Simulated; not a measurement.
Here is a calculation.

The input input.yaml:

```yaml
crystal:
  lattice:
    - [3.988, 0.0, 0.0]
    - [0.0, 3.988, 0.0]
    - [0.0, 0.0, 3.988]
  atoms:
    - { symbol: Pt, position: [0.5, 0.0, 0.5] }
    - { symbol: Pt, position: [0.0, 0.5, 0.5] }
    - { symbol: Pt, position: [0.5, 0.5, 0.0] }
    - { symbol: In, position: [0.0, 0.0, 0.0] }
hamiltonian:
  xc: pbesol
  pseudopotentials: { kind: paw }
  dispersion: d3bj
kpoints:
  mp_grid: { grid: [7, 7, 7] }
scf:
  occupations: { method: fermi_dirac, width: 0.05 }
output:
  forces: true
  stress: true
  eigenvalues: true
relax:
  f_tol: 0.01
  max_steps: 40
  cell: { stress_tol: 0.05 }
```

Potentials or basis: built-in PAW.

The run is started by

```sh
$ dft run input.yaml --threads 2 --pin off --max-ram 5632MiB --backend cpu --events-out ev --progress --plain --runs-dir out
```

(1) Estimate the space group after relaxing (to 0.05 Å).

(2) What does it give for the relaxed cell?

## Answers

(1) Pm-3m (No. 221).

(2) a = 3.954 Å, b = 3.954 Å, c = 3.954 Å, α = 90.00°, β = 90.00°, γ = 90.00°.

Cost: the PBEsol+D3(BJ) cell relaxation behind this (4 atoms in its input) took 7.7 s of wall time on 2 threads of Arm Neoverse V2, with a peak memory of 0.37 GiB. The host was shared, so the time is rough. The program was a development build.
